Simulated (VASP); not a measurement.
A run of VASP 6.6.1 is set up as follows.

Contents of INCAR:

```
SYSTEM = VSe2
  PREC = Accurate
  ENCUT = 520
  EDIFF = 1E-7
  ISMEAR = 0
  SIGMA = 0.02
  LREAL = .False.
  LASPH = .True.
  NELM = 100
  ALGO = Fast
  ISIF = 4
  LWAVE = .False.
  LCHARG = .False.
  ISPIN = 2
  MAGMOM = 1 0 0
  LORBIT = 11
  LMAXMIX = 4
  GGA = PS
  IBRION = 2
  NSW = 80
  EDIFFG = -0.002
```

File KPOINTS:

```
regular mesh
0
Gamma
  12 12 6
  0 0 0
```

The input POSCAR:

```
VSe2                                    
1.0
    3.2810328553      0.0000000000     -0.0000000000
   -1.6405164277      2.8414578037      0.0000000000
   -0.0000000000     -0.0000000000      6.1472606659
  V               Se            
     1     2
Direct
     0.0000000000000000    0.0000000000000000    0.0000000000000000
     0.3333333300000021    0.6666666699999979    0.2554860512043283
     0.6666666699999979    0.3333333300000021    0.7445139487956718
```

Potentials or basis: VASP PAW PBE potentials, release 64 (V_sv, Se).

The run is started by

```sh
$ cat potpaw_PBE.64/V_sv/POTCAR potpaw_PBE.64/Se/POTCAR > POTCAR
$ mpirun -np 1 vasp_std > vasp.out
```

(1) Estimate the site moments.

(2) What does it give for the band gap on the k mesh?

(3) Predict the net moment.

Results:

(1) V +0.37; Se -0.01 μB.

(2) none (metal or under the smearing width).

(3) 0.38 μB per cell.

Caveat: the relaxation stopped at its first step, so nothing moved.

The PBEsol cell relaxation behind this (3 atoms in its input) took 72 s of wall time on one MPI rank of Intel Xeon 6975P-C (Granite Rapids). The host was shared with other jobs.
